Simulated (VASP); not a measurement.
Runs of VASP 6.6.1 on Cu3Pt. It takes space group Pm-3m (No. 221, cubic). The conventional cell has a = 3.725 Å, b = 3.725 Å, c = 3.725 Å, α = 90.00°, β = 90.00°, γ = 90.00°. Cu (site symmetry 4/mmm) has 8 Cu at 2.63 Å and 4 Pt at 2.63 Å as nearest neighbours. Pt (site symmetry m-3m) is surrounded by 12 Cu at 2.63 Å. 

```csv
task,level,cell,k mesh,cutoff (eV),gap on the mesh (eV),pressure (GPa),relaxed volume (Å³/atom)
single point,PBE,"Pm-3m, 12.93 Å³/atom",6 × 6 × 6,520,none,(b),-
relaxation of cell and atoms,r2SCAN,relaxed,6 × 6 × 6,600,none,0.0,12.53
single point,r2SCAN,"Pm-3m, 12.48 Å³/atom",6 × 6 × 6,520,none,0.8,-
single point,r2SCAN,"Pm-3m, 12.48 Å³/atom",8 × 8 × 8,520,none,1.0,-
relaxation of cell and atoms,PBE,relaxed,6 × 6 × 6,600,none,0.0,(a)
```

Alike in all rows: potentials or basis VASP PAW PBE potentials, release 64 (Cu, Pt); no spin polarisation; smearing fermi-dirac 0.02 eV.

Question: Estimate the missing entries.

Answer: (a) 12.95; (b) 0.3.

Caveats: the PAW data sets were made with another functional, which shifts forces and pressure a little (some runs).

A k mesh can miss the band edges, and the runs leave out spin-orbit coupling on Pt.

A gap of «none» marks a metal or a gap under the smearing width.

Wall time of the runs with 4 atoms in the input: PBE single point, 17 s; PBE cell relaxation, 51 s; r2SCAN single point (2 runs), 52 s to 1.7 min each; r2SCAN cell relaxation, 3 min. They ran on one MPI rank of Intel Xeon 6975P-C (Granite Rapids). Launch command: `mpirun -np 1 vasp_std > vasp.out`. The times give a sense of scale, and aren't a controlled comparison. The hosts were shared with other jobs.
